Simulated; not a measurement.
# KNbO3 (P4mm): relaxation of cell and ions

What cell does KNbO3 (P4mm) relax to? A script is to give a relaxation of cell and ions; the system is KNbO3 (P4mm).

Program: the Python package of the program. Level of theory: DFT PBE, plane waves, PAW. These are calculated values, not measurements.

### Step 1. The structure

Symmetry: P4mm, No. 99, tetragonal system. The conventional cell has a = 3.996 Å, b = 3.996 Å, c = 4.063 Å, α = 90.00°, β = 90.00°, γ = 90.00°. Around K (site symmetry 4mm) lie 12 O at 2.79 to 2.91 Å. Nb (site symmetry 4mm) has 6 O at 1.85 to 2.21 Å as nearest neighbours. O (site symmetry 4mm) has 2 Nb at 1.85 to 2.21 Å as nearest neighbours. O (site symmetry 2mm) has 2 Nb at 2.00 Å and 4 K at 2.79 to 2.91 Å as nearest neighbours.

The script holds or builds the structure itself.

### Step 2. Script

run_vcrelax.py

```python
"""Variable-cell relaxation of KNbO3."""

from pathlib import Path
import warnings

import dft as az
from ase import Atoms
from ase.data import atomic_numbers
from ase.neighborlist import neighbor_list
import numpy as np
import spglib

def edges_and_angles(cell):
    cell = np.asarray(cell)
    a, b, c = np.linalg.norm(cell, axis=1)
    cosines = cell[1] @ cell[2] / (b * c), cell[0] @ cell[2] / (a * c), cell[0] @ cell[1] / (a * b)
    return (a, b, c, *np.degrees(np.arccos(cosines)))

warnings.simplefilter("ignore", az.DeckWarning)

lattice = az.Lattice.of(
    [3.996, 0.0, 0.0],
    [0.0, 3.996, 0.0],
    [0.0, 0.0, 4.063],
)
sites = [
    ("K", [0.0, 0.0, 0.018]),
    ("Nb", [0.5, 0.5, 0.5]),
    ("O", [0.5, 0.5, 0.044]),
    ("O", [0.5, 0.0, 0.54]),
    ("O", [0.0, 0.5, 0.54]),
]
crystal = az.Crystal(lattice=lattice)
for symbol, position in sites:
    crystal = crystal.atom(symbol, position)

# edges free, angles fixed
model = (
    crystal.calculation()
    .occupations("fixed")
    .kpoints(4, center="gamma")
    .functional(az.Functional.PBE)
    .pseudopotentials("paw")
    .basis(19 * az.Ha)
    .relax(fix_cell=["angles"])
    .potential_components()
)
steps = []


def collect(event):
    if event["event"] == "relax_step":
        steps.append(event["data"])


result = model.session().plan().execute(on_event=collect)
data = result.report
for s in steps:
    flag = "" if s["accepted"] else "  (rejected)"
    print("step %2d  E = %.5f eV  largest force component = %.4f eV/A%s" % (s["step"], s["lagrangian_ev"], s["allowed_force_max_ev_ang"], flag))

first, last = steps[0], steps[-1]
symbols = [site.symbol for site in result.lattice.sites]
print(f"energy gained {first['lagrangian_ev'] - last['lagrangian_ev']:.4f} eV in {len(steps) - 1} steps")
for label, vectors in (("before", first["cell_ang"]), ("after", result.lattice.cell_ang)):
    print(label, "a b c (A) {:.4f} {:.4f} {:.4f}  angles {:.2f} {:.2f} {:.2f}".format(*edges_and_angles(vectors)), f" V = {abs(np.linalg.det(vectors)):.3f} A^3")
print("final stress xx yy zz (GPa, compression positive):", np.round(np.diag(data["stress_gpa"]), 3) + 0.0)

final = Atoms(symbols, positions=last["positions_ang"], cell=result.lattice.cell_ang, pbc=True)
i, j, d = neighbor_list("ijd", final, 4.5)
print("neighbours within 1.2 times the shortest distance of each atom (A)")
for atom in range(len(final)):
    near = [m for m in np.argsort(d) if i[m] == atom]
    shell = [m for m in near if d[m] < 1.2 * d[near[0]]]
    print(f"{symbols[atom]}{atom} ({len(shell)}):", ", ".join(f"{symbols[j[m]]} {d[m]:.3f}" for m in shell))

print("atom   start x y z (A)              end x y z (A)")
for symbol, a, b in zip(symbols, first["positions_ang"], last["positions_ang"]):
    print(f"{symbol:3s}", " ".join(f"{v:8.4f}" for v in a), "  ", " ".join(f"{v:8.4f}" for v in b))

fractions = [site.position_frac for site in result.lattice.sites]
numbers = [atomic_numbers[s] for s in symbols]
for tolerance in (1e-3, 1e-2, 1e-1):
    print(f"space group at {tolerance} A:", spglib.get_spacegroup((result.lattice.cell_ang, fractions, numbers), symprec=tolerance))

print("relaxed fractional positions")
for site in result.lattice.sites:
    print(f"  {site.symbol:2s}", " ".join(f"{v % 1:8.5f}" for v in np.round(site.position_frac, 5)))

print(f"free energy      {data['free_energy_ev']:.5f} eV")
print(f"per atom         {data['free_energy_ev'] / len(result.lattice.sites):.5f} eV")
print(f"SCF iterations   {data['n_iterations']}  (converged: {data['converged']})")

folder = Path(result.write_results("parts"))
text = (folder / "v_comp_z.tsv").read_text().splitlines()
rows = np.array([line.split() for line in text if not line.startswith("#")], dtype=float)
print(text[0])
print(np.array2string(rows[:: max(len(rows) // 12, 1)], precision=3, suppress_small=True))
```

### Step 3. Running it

Started as:

```bash
python run_vcrelax.py
```

The log of the run:

```text
step  1  E = -7797.56583 eV  largest force component = 0.0978 eV/A
step  2  E = -7797.58444 eV  largest force component = 0.3408 eV/A
step  3  E = -7797.58778 eV  largest force component = 0.2951 eV/A
step  4  E = -7797.59226 eV  largest force component = 0.2379 eV/A
step  5  E = -7797.59890 eV  largest force component = 0.0752 eV/A
step  6  E = -7797.60036 eV  largest force component = 0.0284 eV/A
step  7  E = -7797.60057 eV  largest force component = 0.0118 eV/A
step  8  E = -7797.60058 eV  largest force component = 0.0012 eV/A
step  9  E = -7797.60077 eV  largest force component = 0.0012 eV/A
energy gained 0.0349 eV in 8 steps
before a b c (A) 3.9960 3.9960 4.0630  angles 90.00 90.00 90.00  V = 64.878 A^3
after a b c (A) 3.9867 3.9867 4.2529  angles 90.00 90.00 90.00  V = 67.596 A^3
final stress xx yy zz (GPa, compression positive): [0.006 0.006 0.028]
neighbours within 1.2 times the shortest distance of each atom (A)
K0 (12): O 2.800, O 2.800, O 2.800, O 2.800, O 2.828, O 2.828, O 2.828, O 2.828, O 3.034, O 3.034, O 3.034, O 3.034
Nb1 (5): O 1.828, O 2.007, O 2.007, O 2.007, O 2.007
O2 (1): Nb 1.828
O3 (2): Nb 2.007, Nb 2.007
O4 (2): Nb 2.007, Nb 2.007
atom   start x y z (A)              end x y z (A)
K     0.0000   0.0000   0.0731      0.0000   0.0000   0.0270
Nb    1.9980   1.9980   2.0315      1.9934   1.9934   2.0785
O     1.9980   1.9980   0.1788      1.9934   1.9934   0.2503
O     1.9980   0.0000   2.1940      1.9934   0.0000   2.3137
O     0.0000   1.9980   2.1940      0.0000   1.9934   2.3137
space group at 0.001 A: P4mm (99)
space group at 0.01 A: P4mm (99)
space group at 0.1 A: P4mm (99)
relaxed fractional positions
  K   0.00000  0.00000  0.00635
  Nb  0.50000  0.50000  0.48872
  O   0.50000  0.50000  0.05886
  O   0.50000  0.00000  0.54404
  O   0.00000  0.50000  0.54404
free energy      -7797.60077 eV
per atom         -1559.52015 eV
SCF iterations   6  (converged: True)
# z_ang	v_loc[eV]	v_h[eV]	v_xc[eV]
[[  0.     12.117  -9.593 -11.229]
 [  0.266  10.655  -8.349 -11.259]
 [  0.532  14.694  -9.839 -10.296]
 [  0.797  19.622 -11.308  -8.877]
 [  1.063  18.713  -9.299  -7.977]
 [  1.329   9.535  -2.231  -8.457]
 [  1.595  -5.773   9.127 -10.547]
 [  1.861 -23.966  21.287 -12.897]
 [  2.126 -35.332  28.776 -14.158]
 [  2.392 -32.404  26.965 -14.008]
 [  2.658 -15.776  16.142 -12.415]
 [  2.924   5.124   2.088  -9.97 ]
 [  3.19   19.411  -9.268  -8.048]
 [  3.455  25.493 -15.344  -7.785]
 [  3.721  24.356 -16.041  -8.695]
 [  3.987  18.239 -13.112 -10.167]]
```

Wall time 48 s (1 thread of Intel Xeon Platinum 8259CL at 2.50GHz (Skylake/Cascade Lake), shared host); peak memory 0.49 GiB.

### Step 4. What the engine kept of the run

The report of the run holds:

```csv
item,value
SCF cycles in all,56
k-points solved,18
plane waves,1815
bands,25
valence electrons,40
free energy (eV),-7797.60077
Fermi level (eV),7.855
"lowest empty less highest filled level on the mesh, by band count (eV)",1.603
pressure (GPa; positive when compressed),0.01
```

### Step 5. How the relaxation went

Step by step:

| step | E - E(step 1) (eV/cell) | largest force component (eV/Å) | pressure (GPa) | volume (Å³) |
| --- | --- | --- | --- | --- |
| 1 | 0.0000 | 0.0978 | 3.30 | 64.88 |
| 2 | -0.0186 | 0.3408 | -0.42 | 66.45 |
| 3 | -0.0220 | 0.2951 | -0.53 | 66.53 |
| 4 | -0.0264 | 0.2379 | -0.21 | 66.64 |
| 5 | -0.0331 | 0.0752 | 0.32 | 67.18 |
| 6 | -0.0345 | 0.0284 | 0.20 | 67.42 |
| 7 | -0.0347 | 0.0118 | -0.06 | 67.61 |
| 8 | -0.0348 | 0.0012 | 0.01 | 67.60 |
| 9 | -0.0349 | 0.0012 | 0.01 | 67.60 |

Step 1 is the start. Step 9 repeats the geometry before it on a plane-wave basis chosen anew for that cell, so its energy need not be comparable with the rows above.

|  | before | after | change |
| --- | --- | --- | --- |
| a (Å) | 3.996 | 3.987 | -0.2 % |
| b (Å) | 3.996 | 3.987 | -0.2 % |
| c (Å) | 4.063 | 4.253 | +4.7 % |
| volume (Å³/atom) | 12.98 | 13.52 | +4.2 % |
| shortest distance (Å) | 1.853 | 1.828 | -1.3 % |
| space group (0.01 Å) | P4mm | P4mm | same |

The run keeps the 8 symmetry operations of the start, so it could not have lowered the symmetry.

### Step 6. The same input on the command line

The engine's input of that run, saved to a file, gives the whole log.

input.yaml

```yaml
crystal:
  lattice:
    - [3.996, 0.0, 0.0]
    - [0.0, 3.996, 0.0]
    - [0.0, 0.0, 4.063]
  atoms:
    - { symbol: K, position: [0.0, 0.0, 0.018] }
    - { symbol: Nb, position: [0.5, 0.5, 0.5] }
    - { symbol: O, position: [0.5, 0.5, 0.044] }
    - { symbol: O, position: [0.5, 0.0, 0.54] }
    - { symbol: O, position: [0.0, 0.5, 0.54] }
basis:
  ecutwfc: 517.0163386738
kpoints:
  mp_grid: { grid: [4, 4, 4], shift: [0.0, 0.0, 0.0] }
hamiltonian:
  xc: pbe
  pseudopotentials: { kind: paw }
scf:
  occupations: { method: fixed }
relax:
  cell: { fix: [angles] }
output:
  write_potential_components: true
```

Started as:

```bash
dft run input.yaml --threads 1 --pin off --max-ram 3072MiB --backend cpu --events-out ev --progress --plain --runs-dir out
```

The log of the run (excerpt; [...] marks lines left out):

```text
Warning: RAYON_NUM_THREADS=1 ignored (pool sized by the plan → 1); use --threads N
[...]
Pseudopotentials: kind: paw
Pseudopotential: K, paw, valence charge 9, recommended cutoff 420 eV (normal), K.paw
Pseudopotential: Nb, paw, valence charge 13, recommended cutoff 420 eV (normal), Nb.paw
Pseudopotential: O, paw, valence charge 6, recommended cutoff 420 eV (normal), O.paw
Functional definition: PBE
[...]
Crystal: 5 atoms, lattice volume = 64.878 Å³
Basis set: ecut = 517.0163386738 eV, 1759 PW (Γ), exchange–correlation on 60×60×64 points (8 copies of the dense FFT grid, shifted against one another)
Bands: 25, of which v1, the nominal top of the filled ones, is band 20 counted from 1 (19 counted from 0)
Symmetry: 8 space group operations
Space group: P4mm (ITA 99), of the structure as read, at distance tolerance 4.0e-5 Å
k-points: 18 of 64 (time reversal used)
[...]
--- Stress (GPa, compression-positive) ---
        0.005886       0.000000      -0.000000
        0.000000       0.005886       0.000000
       -0.000000       0.000000       0.028069
  P = ⅓ Tr σ = 0.0133 GPa (0.133 kbar)
--- Band table (eV; the first three rows and the last of 18) ---
[... band rows left out ...]
[...]
--- Relaxed structure (8 steps of the walk, 8 accepted, 1 SCFs on fresh bases) ---
  F+E_penalty+E_count = -7797.60077465 eV   max|allowed force component| = 1.211e-3 eV/Å   (the final SCF, on the basis selected at the relaxed cell)
  cell:  # Å, volume = 67.5959 Å³
    - [3.986731659261021, 0.0, -4.125617499828711e-126]
    - [0.0, 3.986731659261021, 0.0]
    - [-4.1947907662172307e-126, 0.0, 4.252913515838816]
  atoms:
    - { symbol: K, position: [5.434149179921444e-34, 0.0, 0.006347127940655212] }
    - { symbol: Nb, position: [0.5, 0.5, 0.4887188425157797] }
    - { symbol: O, position: [0.5, 0.5, 0.058861153890953484] }
    - { symbol: O, position: [0.5, 0.0, 0.544036437826306] }
    - { symbol: O, position: [2.1459467160621042e-33, 0.5, 0.544036437826306] }
```

Wall time 52 s (1 thread of Intel Xeon Platinum 8259CL at 2.50GHz (Skylake/Cascade Lake), shared host); peak memory 0.4 GiB.

Script and command line differ by 0.000 meV in the energy.

### Step 7. Outcome

| quantity | value |
| --- | --- |
| free energy | -7797.6008 eV (-1559.5202 eV/atom) |
| moves of the relaxation | 7 |
| energy gained (ahead of the last change of basis) | 7.0 meV/atom |
| last largest force component | 0.0012 eV/Å |
| relaxed conventional cell | a = 3.987 Å, b = 3.987 Å, c = 4.253 Å, α = 90.00°, β = 90.00°, γ = 90.00° |
| space group at the end | P4mm |

The volume grew by 4.2 % over 7 moves, and the space group stayed P4mm. What to keep in mind:
- The run is spin-unpolarised.
- The Fermi level of a run with fixed occupations marks the highest occupied state on its mesh, not mid-gap.
- Energies along a relaxation are free energies. Rows at an unchanged volume are solved on a plane-wave basis chosen afresh for that cell, so the energy jumps there and such rows are no steps of the walk.
